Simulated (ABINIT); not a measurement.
SiO2, 9 atoms in the cell. It takes space group P3_121 (No. 152, trigonal). Conventional cell: a = 4.915 Å, b = 4.915 Å, c = 5.431 Å, α = 90.00°, β = 90.00°, γ = 120.00°. Around Si (site symmetry 2) lie 4 O at 1.61 to 1.62 Å. Around O (site symmetry 1) lie 2 Si at 1.61 to 1.62 Å. The cell comes from a database or a generator and needn't be the stable form of this composition.

* Program: ABINIT 10.8.3 (patched build)
* Task: band structure
* Functional: LDA
* Potentials or basis: JTH PAW LDA v2.0
* Cutoff: 626 eV
* k mesh: 6 × 6 × 5
* Occupations: fermi-dirac, width 0.05 eV
* Spin: no spin polarisation
* Fine-grid cutoff: 1224.51 eV

Potentials or basis: JTH PAW LDA v2.0.

Launch:

```sh
$ abinit run.abi > log 2>&1
```

Hardware: 1 thread of AMD EPYC 9R45 96-Core Processor (Zen 5), with other jobs on the host.

Q: Estimate the wall time of this run.

A: Run time: 5.1 min on 1 thread of AMD EPYC 9R45 96-Core Processor (Zen 5) (shared host), peak memory 0.24 GiB. Counts: scf iterations 13, mpi ranks 1, k points 27, bands 30, plane waves 4074.
